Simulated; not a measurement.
**What strain does to PbF4 (I4/mmm)**

PbF4 (started from an entry of an open crystallographic database), relaxed with r2SCAN+rVV10. The symmetry is I4/mmm (No. 139, tetragonal); a = 4.276 Å, c = 7.719 Å in the conventional setting, 14.11 Å³ an atom. Pb has 6 F at 1.97–2.14 Å; F has 1 Pb at 1.97 Å; F has 2 Pb at 2.14 Å.

The axes x, y and z are those of this cell:
```yaml
crystal:
  lattice:
    - [-2.13804, 2.13804, 3.85963]
    - [2.13804, -2.13804, 3.85963]
    - [2.13804, 2.13804, -3.85963]
  atoms:
    - { symbol: Pb, position: [0.00000, 0.00000, 0.00000] }
    - { symbol: F, position: [0.25547, 0.25547, 0.00000] }
    - { symbol: F, position: [0.74453, 0.74453, 0.00000] }
    - { symbol: F, position: [0.50000, 0.00000, 0.50000] }
    - { symbol: F, position: [0.00000, 0.50000, 0.50000] }
```

Unstrained: With PBE the valence top lies at X and the conduction bottom at Γ, 2.154 eV higher; the smallest vertical gap, at Γ, is 2.321 eV. The r2SCAN gap is indirect, 2.701 eV (X to Γ), below the direct gap of 2.870 eV at Γ. With HSE06 the valence top lies at X and the conduction bottom at Γ, 3.837 eV higher; the smallest vertical gap, at Γ, is 4.267 eV. Meshes: PBE 8×8×8, r2SCAN 8×8×8, HSE06 6×6×6. Strains are changes of length per length, and xy shears are angles. After each strain the atoms were relaxed again with r2SCAN+rVV10 within the symmetry that the strain leaves, so tilts or polar shifts that break it weren't tested; points keep the names that they have in the unstrained zone. No spin polarisation and no zero-point or thermal motion.

Changes of the least gap in eV (an overlap counts as a negative gap):

| strain | volume change (%) | space group | PBE | r2SCAN | HSE06 |
| --- | --- | --- | --- | --- | --- |
| epitaxial +5.45 % in the xy plane, free normal strain -1.59 % | +9.4 | I4/mmm | -0.335 | -0.341 | -0.234 |
| xy shear, engineering strain (angle) +5.19 % | -0.1 | Fmmm | -0.064 | -0.068 | -0.029 |
| isotropic +1.69 % on every length | +5.2 | I4/mmm | +0.043 | +0.041 | -0.009 |

Epitaxial +5.45 % in the xy plane, free normal strain -1.59 %. HSE06: the gap goes from 3.837 to 3.603 eV (-0.234 eV). Stress change with PBE, compression positive: xx -11.07, yy -11.07, zz -0.55 GPa.

Xy shear, engineering strain (angle) +5.19 %. HSE06: the gap goes from 3.837 to 3.808 eV (-0.029 eV); the X points, equivalent before, split by 45 meV, and the valence top lies at those like (1/2, 1/2, 0). Stress change with PBE, compression positive: xx -0.02, yy -0.02, zz -0.02, xy -0.35 GPa.

Isotropic +1.69 % on every length. HSE06: the gap goes from 3.837 to 3.828 eV (-0.009 eV). Stress change with PBE, compression positive: xx -4.46, yy -4.46, zz -1.07 GPa. For HSE06, dE_g/d ln V = -0.2 eV over this step.

Spin-orbit coupling is left out; in compounds of Pb, Bi, Tl or Hg it can lower a gap by up to about 1 eV, split its edges or invert the bands.

Wall time of the runs with 5 atoms in the input: PBE single point (4 runs), 2.7 to 3.7 s each; r2SCAN single point (4 runs), 5.6 to 8.3 s each; HSE06 single point (4 runs), 1.8 to 2.1 min each. They ran on 4 threads of Arm Neoverse V1. Launch command: `dft run input.yaml --threads 4 --pin off --max-ram 4608MiB --backend cpu --events-out ev --progress --plain --runs-dir out`. This isn't a like-for-like benchmark. The hosts were shared, and the program was a development build.
